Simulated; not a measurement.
Runs of the program on EuMg2Sb2. Symmetry: P-3m1, No. 164, trigonal system. Conventional cell: a = 4.695 Å, b = 4.695 Å, c = 7.724 Å, α = 90.00°, β = 90.00°, γ = 120.00°. Eu (site symmetry -3m) is surrounded by 6 Sb at 3.34 Å. Sb (site symmetry 3m) has 4 Mg at 2.86 to 2.92 Å as nearest neighbours. Around Mg (site symmetry 3m) lie 4 Sb at 2.86 to 2.92 Å.

```csv
task,level,cell,cutoff (eV),points for each segment of the path,gap on the mesh (eV),pressure (GPa),moment (μB),relaxed volume (Å³/atom),largest force (eV/Å)
band structure,PBEsol,as given,420,14,none,-1.3,7.00,-,0.19
band structure,LDA,as given,420,14,none,(c),7.00,-,0.15
relaxation of cell and atoms,PBEsol,relaxed,420,-,none,0.0,7.00,28.33,-
band structure,r2SCAN,as given,500,14,(b),(a),7.00,-,0.03
relaxation of cell and atoms,LDA,relaxed,420,-,none,0.0,6.99,27.30,-
```

Alike in all rows: potentials or basis built-in PAW; spin collinear, ferromagnetic start; k mesh 7 × 7 × 4; smearing fermi-dirac 0.05 eV.

Q: Estimate the missing entries.

A: (a) 0.1; (b) 0.13; (c) -2.8.

Caveats: spin-orbit coupling is left out, which moves the levels of the heavy elements; a cell with one magnetic atom can't hold antiferromagnetic order, which such compounds often take; without U or exact exchange the f levels are misplaced, which can close gaps and shift moments and volumes; the PAW data sets come from PBE, with cores solved anew for the run's functional, which leaves a small shift of forces and pressure; the plane-wave basis is chosen anew once the cell has moved, so the energies of steps on either side of that aren't comparable (some runs); the magnetic or orbital state may not be the lowest (some runs); the k mesh misses the band edges, so the gap on the mesh is wider than the one along the path (some runs).

A k mesh can miss the band edges, and the runs leave out spin-orbit coupling on Eu, Sb.

A gap of «none» marks a metal or a gap under the smearing width.

Runs at the PBE level aren't shown here.

Wall times with 5 atoms in the input: PBEsol band structure, 35 s; LDA band structure, 49 s; PBEsol cell relaxation, 65 s; LDA cell relaxation, 74 s; r2SCAN band structure, 96 s. They ran on 2 threads of Arm Neoverse V2. Launch command: `dft run input.yaml --threads 2 --pin off --max-ram 5632MiB --backend cpu --events-out ev --progress --plain --runs-dir out`. Each time covers all that its run computed. The hosts were shared with other jobs. The program was a development build.
